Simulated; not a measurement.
Runs of the program on NbAs. Symmetry: I4_1md, No. 109, tetragonal system. The conventional cell has a = 3.452 Å, b = 3.452 Å, c = 11.680 Å, α = 90.00°, β = 90.00°, γ = 90.00°. Around Nb (site symmetry 2mm) lie 6 As at 2.60 to 2.63 Å. Around As (site symmetry 2mm) lie 6 Nb at 2.60 to 2.63 Å.

| task | level | cell | cutoff (eV) | basis error allowed | gap on the mesh (eV) | pressure (GPa) | largest force (eV/Å) |
| --- | --- | --- | --- | --- | --- | --- | --- |
| single point | PBEsol | atoms moved at random, drawn with an rms of 0.05 Å | 289 | 0.001 eV/atom | none | -1.5 | 1.50 |
| band structure | PBEsol | as given | 247 | 0.002 eV/atom | - | -2.3 | 0.29 |
| band structure | r2SCAN | as given | 247 | 0.002 eV/atom | - | 1.9 | 0.28 |
| band structure | LDA | as given | 246 | 0.002 eV/atom | - | -5.5 | (a) |
| single point | PBEsol | as given | 267 | 0.001 eV/atom | none | -2.3 | 0.29 |

Alike in all rows: potentials or basis all-electron LAPW, scalar-relativistic; no spin polarisation; k mesh 11 × 11 × 11; smearing fermi-dirac 0.05 eV.

Task: Fill in the values left out.

Result: (a) 0.27.

A k mesh can miss the band edges, and the runs leave out spin-orbit coupling on As, Nb.

A gap of «none» marks a metal or a gap under the smearing width.

The runs don't all hold the same shells in valence.

Runs at the PBE level aren't shown here.

Wall-clock times with 4 atoms in the input: PBEsol band structure, 2.8 min; LDA band structure, 2.8 min; r2SCAN band structure, 3.1 min; PBEsol single point (2 runs), 3 to 15 min each. They ran on 2 threads of Arm Neoverse V1. Each time covers all that its run computed. The hosts were shared with other jobs. The program was a development build.
